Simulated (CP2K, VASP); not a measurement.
This is a calculation of SiRu for VASP 6.6.1. The cell comes from a database or a generator and needn't be the stable form of this composition.

The input INCAR:

```
SYSTEM = SiRu
PREC = Accurate
ENCUT = 500
EDIFF = 1E-7
ISMEAR = 0
SIGMA = 0.02
LREAL = .False.
LASPH = .True.
NELM = 60
ALGO = Fast
ISIF = 2
LWAVE = .False.
LCHARG = .False.
GGA = CA
```

File KPOINTS:

```
regular mesh
0
Gamma
  9 9 9
  0 0 0
```

The input POSCAR:

```
SiRu
1.0
    2.9161240700      0.0000000000      0.0000000000
    0.0000000000      2.9161240700      0.0000000000
    0.0000000000      0.0000000000      2.9161240700
Ru Si
1 1
Direct
    0.0000000000      0.0000000000      0.0000000000
    0.5000000000      0.5000000000      0.5000000000
```

Potentials or basis: VASP PAW LDA potentials, release 64 (Ru, Si).

Run with:

```console
$ cat potpaw_LDA.64/Ru/POTCAR potpaw_LDA.64/Si/POTCAR > POTCAR
$ mpirun -np 1 vasp_std > vasp.out
```

Task: What does the same run look like in CP2K 2026.2? Potentials or basis there: GTH_POTENTIALS Ru GTH-PADE-q16, Si GTH-PADE-q4; TZVP-MOLOPT-PBE-GTH basis.

Result: As run (cutoffs and basis follow the program's own potentials, and thresholds, step limits or extra output files can differ):

File siru_scf.inp:

```
&GLOBAL
  PROJECT siru_scf
  RUN_TYPE ENERGY_FORCE
  PRINT_LEVEL LOW
&END GLOBAL
&FORCE_EVAL
  METHOD QS
  STRESS_TENSOR ANALYTICAL
  &DFT
    BASIS_SET_FILE_NAME BASIS_MOLOPT_UZH
    POTENTIAL_FILE_NAME GTH_POTENTIALS
    &MGRID
      CUTOFF 450
      REL_CUTOFF 60
      NGRIDS 4
    &END MGRID
    &QS
      METHOD GPW
      EPS_DEFAULT 1.0E-10
    &END QS
    &KPOINTS
      SCHEME MONKHORST-PACK 9 9 9
      GAMMA_CENTERED T
      SYMMETRY T
      SYMMETRY_BACKEND SPGLIB
    &END KPOINTS
    &SCF
      SCF_GUESS ATOMIC
      EPS_SCF 1.0E-6
      MAX_SCF 100
      ADDED_MOS 13
      CHOLESKY OFF
      EPS_EIGVAL 1.0E-7
      &DIAGONALIZATION ON
        ALGORITHM STANDARD
      &END DIAGONALIZATION
      &MIXING ON
        METHOD BROYDEN_MIXING
        ALPHA 0.4
        BETA 1.5
        NBUFFER 8
      &END MIXING
      &SMEAR ON
        METHOD GAUSSIAN
        SIGMA [eV] 0.02
      &END SMEAR
    &END SCF
    &XC
      &XC_FUNCTIONAL
        &LDA_X
        &END LDA_X
        &LDA_C_PW
        &END LDA_C_PW
      &END XC_FUNCTIONAL
    &END XC
    &PRINT
      &KPOINTS ON
      &END KPOINTS
      &MULLIKEN ON
      &END MULLIKEN
      &MO ON
        ENERGIES T
        OCCUPATION_NUMBERS T
        &EACH
          QS_SCF 0
        &END EACH
        ADD_LAST NUMERIC
      &END MO
      &LOWDIN ON
      &END LOWDIN
      &HIRSHFELD ON
        SHAPE_FUNCTION DENSITY
      &END HIRSHFELD
    &END PRINT
  &END DFT
  &SUBSYS
    &CELL
      ABC 2.9161240700 2.9161240700 2.9161240700
      ALPHA_BETA_GAMMA 90.0000000000 90.0000000000 90.0000000000
      PERIODIC XYZ
    &END CELL
    &COORD
      Ru  0.0000000000 0.0000000000 0.0000000000
      Si  1.4580620350 1.4580620350 1.4580620350
    &END COORD
    &KIND Ru
      BASIS_SET TZVP-MOLOPT-PBE-GTH-q16
      POTENTIAL GTH-PADE-q16
    &END KIND
    &KIND Si
      BASIS_SET TZVP-MOLOPT-PBE-GTH-q4
      POTENTIAL GTH-PADE-q4
    &END KIND
    &PRINT
      &ATOMIC_COORDINATES ON
      &END ATOMIC_COORDINATES
      &CELL ON
      &END CELL
      &SYMMETRY ON
      &END SYMMETRY
    &END PRINT
  &END SUBSYS
  &PRINT
    &FORCES ON
    &END FORCES
    &STRESS_TENSOR ON
    &END STRESS_TENSOR
  &END PRINT
&END FORCE_EVAL
```

Potentials or basis: GTH_POTENTIALS Ru GTH-PADE-q16, Si GTH-PADE-q4; TZVP-MOLOPT-PBE-GTH basis.

Run with:

```console
$ OMP_NUM_THREADS=1 cp2k.psmp -i siru_scf.inp -o siru_scf.out
```

Both were run:

|  | VASP | CP2K |
| --- | --- | --- |
| Pressure | -5.1 GPa | -5.6 GPa |

The potentials hold 12 and 20 valence electrons a cell.

The two programs' LDA may be different fits to the electron gas.

Pressure is positive in compression.

Wall times: LDA single point in CP2K, 70 s on one thread of AMD EPYC 7R43 (Zen 3). Each time covers all that its run computed. The hosts were shared with other jobs, which can slow a run.
